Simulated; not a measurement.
The system is AlGaAs2.

```
As Ga Al
1.0
     2.00566    1.15797    6.54588
    -2.00566    1.15797    6.54588
     0.00000   -2.31594    6.54588
As Ga Al
2 1 1
Direct
  0.37473 0.37473 0.37473
  0.87516 0.87516 0.87516
  0.49987 0.49987 0.49987
  0.00024 0.00024 0.00024
```

The cell comes from a database or a generator and needn't be the stable form of this composition.

Base run:

| Item | Value |
| --- | --- |
| Program | unnamed code |
| Functional | LDA |
| Potentials or basis | built-in PAW |
| Cutoff | 420 eV (not typed: the program's choice for these potentials) |
| k mesh | 8 × 8 × 8 |
| Occupations | fermi-dirac, width 0.05 eV |
| Spin | no spin polarisation |

Its results: band gap on the k mesh 0.69 eV, direct; pressure -2.0 GPa; largest force 0.061 eV/Å.

**Question.** The run is repeated on the same cell with these changes: functional from LDA to r2SCAN; cutoff from 420 eV (not typed: the program's choice for these potentials) to 500 eV (not typed: the program's choice for these potentials). What comes out?

**Answer.** Band gap on the k mesh 1.34 eV, direct; pressure 0.1 GPa; largest force 0.020 eV/Å.

r2SCAN gives the wider gap, since meta-GGAs in the generalised Kohn-Sham scheme recover part of the derivative discontinuity.

Caveats: the PAW data sets come from PBE, with cores solved anew for the run's functional, which leaves a small shift of forces and pressure.

Wall time of the runs with 4 atoms in the input: LDA band structure, 16 s; r2SCAN band structure, 23 s. They ran on 2 threads of Intel Xeon 6975P-C (Granite Rapids). Launch command: `dft run input.yaml --threads 2 --pin off --max-ram 5632MiB --backend cpu --events-out ev --progress --plain --runs-dir out`. The times give a sense of scale, and aren't a controlled comparison. The hosts were shared, so the times are rough. The program was a development build.
